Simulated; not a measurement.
**Structures of LiNbO3: which is lowest?**

Plane-wave DFT with scalar-relativistic PAW potentials, cutoff 420 eV, Γ-centred meshes chosen by cell and gap, Gaussian smearing with energies taken to zero width. Every cell was relaxed (cell and atoms) in a run of its own, within the symmetry of its start. Functional: LDA.

Relaxed structures (starts from databases or built by putting these elements on another compound's sites):
A. R-3c, 10 atoms in the computed cell, a = 5.124 Å, c = 13.555 Å; sites (symmetry × multiplicity) Li 32 × 6, Nb -3. × 6, O .2 × 18; start: database
B. R3c, 10 atoms in the computed cell, a = 5.068 Å, c = 13.687 Å; sites (symmetry × multiplicity) Li 3. × 6, Nb 3. × 6, O 1 × 18; start: database
C. R-3, 10 atoms in the computed cell, a = 5.146 Å, c = 13.859 Å; sites (symmetry × multiplicity) Li 3. × 6, Nb 3. × 6, O 1 × 18; start: database
D. C2/m, 10 atoms in the computed cell, a = 4.971 Å, b = 9.537 Å, c = 4.929 Å, β = 102.9°; sites (symmetry × multiplicity) Li 2 × 4, Nb 2 × 4, O 1 × 8 + m × 4; start: database

**Question.** Rank them by energy. Could pressure change the order?

**Answer.**
| structure | group | E − E(lowest) (meV/atom) | V (Å³/atom) | gap on mesh (eV) |
| --- | --- | --- | --- | --- |
| B | R3c | 0.0 | 10.15 | 3.51 |
| A | R-3c | 26.1 | 10.27 | 2.63 |
| C | R-3 | 40 | 10.59 | 3.97 |
| D | C2/m | 67 | 11.39 | 3.55 |

B is lowest, 26 meV/atom under A. The lowest is also the densest of these, so pressure wouldn't bring one of the others in at first order. Other structures may lie lower than all of these, and vibrations aren't counted.

Time and hardware: 4 timed runs behind this (LDA cell relaxation; inputs of 10 atoms) needed 4.9 to 41 s of wall time each, on 2 threads of Intel Xeon 6975P-C (Granite Rapids). Launch command: `dft run input.yaml --threads 2 --pin off --max-ram 5120MiB --backend cpu --events-out ev --progress --plain --runs-dir out`. The hosts were shared with other jobs. The program was a development build.
